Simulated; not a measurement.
# Response of HgPd to small distortions

```
Hg Pd
1.0
     3.02995    0.00000    0.00000
     0.00000    3.02995    0.00000
     0.00000    0.00000    3.69200
Hg Pd
1 1
Direct
  0.00000 0.00000 0.00000
  0.50000 0.50000 0.50000
```

Atoms are numbered in the order listed.

The cell is COD entry 1537801, as deposited and not checked against the literature; nothing was relaxed.

Spin polarisation is left out, and whether a magnetic state lies lower isn't shown here.

No spin–orbit coupling, which matters for the heavy atoms here.

Computed with an electronic-structure code, DFT, PBEsol, all-electron LAPW, scalar-relativistic.

Sampling and basis: a Γ-centred 11×11×9 k mesh, Fermi–Dirac smearing of 0.05 eV, basis error target 0.5 meV/atom, no spin polarisation.

The unchanged cell is at 0.03 GPa.

In a metal, stresses and small energies carry noise from the k mesh.

x, y and z are the Cartesian axes of the cell as listed; fractional coordinates follow a strain, and an engineering shear is twice the off-diagonal strain component.

**Question.** One change gave: energy change under 1 meV/atom; stress change (xx, yy, zz, yz, xz, xy) 0.05, 0.05, 0.06, -0.60, -0.60, -0.42 GPa, compression positive. Which change was it?
A. equal xy, yz and zx engineering shear strains of +2 %
B. equal xy, yz and zx engineering shear strains of -1 %
C. equal xy, yz and zx engineering shear strains of +1 %
D. equal xy, yz and zx engineering shear strains of -2 %

**Answer.** C. For equal xy, yz and zx engineering shear strains of -2 %: energy change +4 meV/atom; stress change (xx, yy, zz, yz, xz, xy) 0.19, 0.19, 0.33, 1.48, 1.48, 1.11 GPa, compression positive. For equal xy, yz and zx engineering shear strains of -1 %: energy change under 1 meV/atom; stress change (xx, yy, zz, yz, xz, xy) 0.05, 0.05, 0.08, 0.69, 0.69, 0.52 GPa, compression positive. For equal xy, yz and zx engineering shear strains of +2 %: energy change +3 meV/atom; stress change (xx, yy, zz, yz, xz, xy) 0.19, 0.19, 0.22, -1.16, -1.16, -0.77 GPa, compression positive.

Cost: 5 timed runs behind this (inputs of 2 atoms) took 57 s to 2.4 min of wall time each (median 2.2 min), on one thread of Arm Neoverse V2 or Intel Xeon Platinum 8488C (Sapphire Rapids). Launch command: `dft run input.yaml --threads 1 --pin off --max-ram 3072MiB --backend cpu --events-out ev --progress --plain --runs-dir out`. The hosts were shared, so the times are rough. The program was a development build.
